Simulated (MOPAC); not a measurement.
# How the settings of MOPAC move a run on K₂Se

Simulated with MOPAC 23.2.5. This is a test of settings. The cell began as a measured structure and was relaxed with r2SCAN in plane waves (unnamed code). All runs are without spin polarisation.

It is cubic, Fm-3m (No. 225); conventional cell a = 7.681 Å, 37.76 Å³ an atom. K has 4 Se at 3.33 Å; Se has 8 K at 3.33 Å.

The base run uses PM7 on a cluster of 96 atoms.

```
PM7 1SCF GRADIENTS AUX(PRECISION=6) THREADS=1
crystal as a cluster of 2x2x2 conventional cells

K 9.601198 1 1.920240 1 1.920240 1
K 13.441677 1 5.760719 1 5.760719 1
Se 7.680958 1 0.000000 1 0.000000 1
K 13.441677 1 5.760719 1 1.920240 1
K 1.920240 1 9.601198 1 5.760719 1
Se 11.521437 1 3.840479 1 0.000000 1
K 13.441677 1 1.920240 1 5.760719 1
K 1.920240 1 5.760719 1 9.601198 1
Se 11.521437 1 0.000000 1 3.840479 1
K 1.920240 1 1.920240 1 1.920240 1
K 5.760719 1 5.760719 1 5.760719 1
Se 0.000000 1 0.000000 1 0.000000 1
K 5.760719 1 5.760719 1 1.920240 1
K 9.601198 1 9.601198 1 5.760719 1
Se 3.840479 1 3.840479 1 0.000000 1
K 9.601198 1 9.601198 1 1.920240 1
K 13.441677 1 13.441677 1 5.760719 1
Se 7.680958 1 7.680958 1 0.000000 1
K 13.441677 1 13.441677 1 1.920240 1
K 1.920240 1 1.920240 1 5.760719 1
Se 11.521437 1 11.521437 1 0.000000 1
K 5.760719 1 1.920240 1 5.760719 1
K 9.601198 1 5.760719 1 9.601198 1
[... 59 lines left out ...]
K 9.601198 1 1.920240 1 13.441677 1
Se 3.840479 1 11.521437 1 7.680958 1
K 1.920240 1 5.760719 1 13.441677 1
K 5.760719 1 9.601198 1 1.920240 1
Se 0.000000 1 3.840479 1 11.521437 1
K 5.760719 1 9.601198 1 13.441677 1
K 9.601198 1 13.441677 1 1.920240 1
Se 3.840479 1 7.680958 1 11.521437 1
K 9.601198 1 13.441677 1 13.441677 1
K 13.441677 1 1.920240 1 1.920240 1
Se 7.680958 1 11.521437 1 11.521437 1
K 1.920240 1 13.441677 1 13.441677 1
K 5.760719 1 1.920240 1 1.920240 1
Se 0.000000 1 11.521437 1 11.521437 1
Tv 15.361917 1 0.000000 1 0.000000 1
Tv 0.000000 1 15.361917 1 0.000000 1
Tv 0.000000 1 0.000000 1 15.361917 1
```

Command: `mopac run.mop`. It took 3.7 s on 1 thread of Arm Neoverse V1, on a shared host, peak memory 0.03 GiB.

It converged with a gap of 7.72 eV. MOPAC's gap is a Hartree-Fock orbital gap, usually far wider than a measured one, and its energy is the heat of formation.

Each further run moved one setting: method (Hamiltonian); cluster (size of the cluster in conventional cells). Changes are from the base run, which isn't itself converged in every setting; energies of another Hamiltonian, functional, basis or charge aren't compared.

| setting | how it ended | gap change (eV) | energy change (meV/atom) | time (s) |
| --- | --- | --- | --- | --- |
| method = MNDOD | refused | – | – | 0.05 |
| method = RM1 | refused | – | – | 0.05 |
| method = PM6-ORG | converged | -1.85 | – | 2.3 |
| method = PM3 | converged | -3.66 | – | 2.5 |
| method = PM8 (poor on purpose) | refused | – | – | 0.05 |
| cluster = 1x1x1 (poor on purpose) | converged | 0.02 | -16.7 | 0.22 |

With method = MNDOD nothing was computed: the Hamiltonian has no parameters for an element here. With method = RM1 nothing was computed: the Hamiltonian has no parameters for an element here. With method = PM8 nothing was computed: the Hamiltonian has no parameters for an element here.

The end of the log, shortened, for method = MNDOD:

```
    NO.       ATOM           X           Y           Z
 DATA ARE NOT AVAILABLE FOR ELEMENT NO. 19
 DATA ARE NOT AVAILABLE FOR ELEMENT NO. 34
          SOME ELEMENTS HAVE BEEN SPECIFIED FOR WHICH
          NO PARAMETERS ARE AVAILABLE.  CALCULATION STOPPED.
          Parameters for some elements are missing
           Empirical Formula: K64 Se32  =    96 atoms
 *     Error and normal termination messages reported in this calculation     *
 * Parameters for some elements are missing                                   *
 * JOB ENDED NORMALLY                                                         *
 TOTAL JOB TIME:             0.00 SECONDS
 == MOPAC DONE ==
```

